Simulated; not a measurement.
MnBr2: the effect of pseudo set

MnBr2:

```
Br Mn
1.0
     3.82000    0.00000    0.00000
    -1.91000    3.30822    0.00000
     0.00000    0.00000    6.19000
Br Mn
2 1
Direct
  0.66667 0.33333 0.75000
  0.33333 0.66667 0.25000
  0.00000 0.00000 0.00000
```

Alike in all runs:

```yaml
Program: an electronic-structure code
Task: band structure
Functional: PBEsol
k_mesh: 8 × 8 × 5
Occupations: fermi-dirac, width 0.05 eV
Spin: collinear spin, ferromagnetic start
Starting_moments: "[0.0, 0.0, 4.0] μB"
```

Q: One run gave: gap on the mesh 1.45 eV. Which pseudo set did it use?
A. JTH PAW
B. PseudoDojo stringent
C. built-in PAW earlier set
D. PseudoDojo standard
E. built-in PAW

A: D.

```tsv
pseudo set	cutoff	gap on the mesh (eV)
built-in PAW	420 eV (not typed: the program's choice for these potentials)	1.36
JTH PAW	1290 eV (not typed: the program's choice for these potentials)	1.36
PseudoDojo standard	1306 eV	1.45
PseudoDojo stringent	1769 eV	1.34
built-in PAW earlier set	720 eV (not typed: the program's choice for these potentials)	1.36
```

The runs don't all hold the same shells in valence.

Cost: 5 timed runs behind this (PBEsol band structure; inputs of 3 atoms) took 6.2 to 42 s of wall time each (median 19 s), on 2 threads of Intel Xeon 6975P-C (Granite Rapids). The hosts were shared, and the program was a development build.
